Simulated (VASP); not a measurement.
# Rh: 2 changes to a working input (surface energy)

Rh, slab, 5 atoms in the cell. r2SCAN; PAW potentials Rh_pv (PBE set).

This input works:

INCAR.step1:
```
SYSTEM = Rh
PREC = Accurate ; ENCUT = 320
EDIFF = 1E-6 ; ISMEAR = 1
SIGMA = 0.1 ; LREAL = .FALSE.
LASPH = .TRUE. ; ALGO = Normal
NELM = 120 ; LWAVE = .FALSE.
LCHARG = .FALSE. ; METAGGA = R2SCAN
LMIXTAU = .TRUE. ; KPAR = 4
```

INCAR.step3, as INCAR.step1 but for:
```
- EDIFF = 1E-6
+ EDIFF = 1E-7
+ LVHAR = .TRUE.
+ LVACPOTAV = .TRUE.
+ LDIPOL = .TRUE.
+ IDIPOL = 3
+ DIPOL = 0.5 0.5 0.5
+ AMIN = 0.01
+ IBRION = 2
+ NSW = 80
+ EDIFFG = -0.02
+ ISIF = 2
```

KPOINTS.step1:
```
Automatic mesh
0
Gamma
  10 10 28
  0 0 0
```

KPOINTS.step2:
```
Automatic mesh
0
Gamma
  10 10 1
  0 0 0
```

POSCAR.step1:
```
Rh
1.0
    2.6850430223      0.0000000000      0.0000000000
    0.0000000000      2.6850430223      0.0000000000
    1.3425215112      1.3425215112      1.8986121289
Rh
1
Direct
    0.0000000000      0.0000000000      0.0000000000
```

POSCAR.step2:
```
Rh
1.0
    2.6850430223      0.0000000000      0.0000000000
    0.0000000000      2.6850430223      0.0000000000
    0.0000000000      0.0000000000     19.5944485145
Rh
5
Direct
    0.2500000000      0.2500000000      0.3062091794
    0.7500000000      0.7500000000      0.4031045897
    0.2500000000      0.2500000000      0.5000000000
    0.7500000001      0.7500000001      0.5968954103
    0.2500000001      0.2500000001      0.6937908206
```

POSCAR.step3:
```
Rh
1.0
    2.6850430223      0.0000000000      0.0000000000
    0.0000000000      2.6850430223      0.0000000000
    0.0000000000      0.0000000000     19.5944485145
Rh
5
Selective dynamics
Direct
    0.2500000000      0.2500000000      0.3062091794  T T T
    0.7500000000      0.7500000000      0.4031045897  T T T
    0.2500000000      0.2500000000      0.5000000000  F F F
    0.7500000001      0.7500000001      0.5968954103  T T T
    0.2500000001      0.2500000001      0.6937908206  T T T
```

Commands (each step's output is kept before the next begins):
```
cat potpaw_PBE.64/Rh_pv/POTCAR > POTCAR
cp INCAR.step1 INCAR
cp KPOINTS.step1 KPOINTS
cp POSCAR.step1 POSCAR
mpirun -np 4 vasp_std > vasp.out
rm WAVECAR CHG
cp KPOINTS.step2 KPOINTS
cp POSCAR.step2 POSCAR
mpirun -np 4 vasp_std > vasp.out
rm WAVECAR CHG
cp INCAR.step3 INCAR
cp POSCAR.step3 POSCAR
mpirun -np 4 vasp_std > vasp.out
```

Change A:

```
(step 3)
- NSW = 80
+ NSW = 2
```

Change B:

```
(step 3)
- IBRION = 2
+ IBRION = 1
+ POTIM = 3.0
```

How does each of the changed runs end?

## Answer

- A: NSW stops the run before it has reached its goal. Too few ionic steps.
- B: The run ends normally, and stays near the working input's results: surface energy within 0.02 J/m²; top spacing change within 0.8 % of the bulk spacing; face levels within 0.05 eV.

NSW ends the run before it has reached its goal, and VASP stops without an error.

Timing: 4 timed runs behind this (1 unconverged or failed) lasted 4.7 min to 3.4 h of wall time each, on 4 MPI ranks of Intel Xeon 6975P-C (Granite Rapids). For example: r2SCAN relaxation, 3.4 h. The hosts were shared with other jobs.
